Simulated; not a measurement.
**AlP and BP: one element swapped**

```
Al P
1.0
     0.00000    2.70127    2.70127
     2.70127    0.00000    2.70127
     2.70127    2.70127    0.00000
Al P
1 1
Direct
  0.00000 0.00000 0.00000
  0.25000 0.25000 0.25000
```

Method: r2SCAN, PAW datasets, plane waves to 500 eV, 8×8×8 Γ-centred mesh, fermi-dirac occupations of width 0.100 eV. Spin: none. Single points at fixed atoms.

Now every Al is replaced by B on the same fractional sites, and the cell goes from 19.71 to 11.62 Å³ an atom (a = 3.203 Å, b = 3.203 Å, c = 3.203 Å, α = 60.00°, β = 60.00°, γ = 60.00°; 10×10×10 Γ-centred mesh, cold occupations of width 0.018 eV).

Question: What changes?

Answer: The runs give:

```csv
quantity,AlP,BP
gap on the mesh (eV),1.85,1.41
pressure (GPa),4.1,0.8
formation energy (eV/atom),-0.734,-0.484
```

Mean Bader charges in e: Al +2.21 becomes B +0.65; P -2.21 → -0.65. B is more electronegative than Al (Pauling 2.04 against 1.61), in the same group; its site ends 1.56 e more negative, as electronegativity suggests; the P atoms balance it. The gap on the mesh goes from 1.85 to 1.41 eV. At these unrelaxed cells the formation energy of AlP is the lower, by 0.25 eV an atom.

Origins: AlP, a database entry at a slightly scaled volume; BP, a database entry at a slightly scaled volume.

Caveats: atoms and cells are not relaxed; pressure is positive in compression; a dash marks a value that doesn't apply or isn't given.

Of two timed runs behind this (inputs of 2 atoms), the shorter took 16 s of wall time and the longer 24 s, on one thread (processor not recorded). The program was a development build.
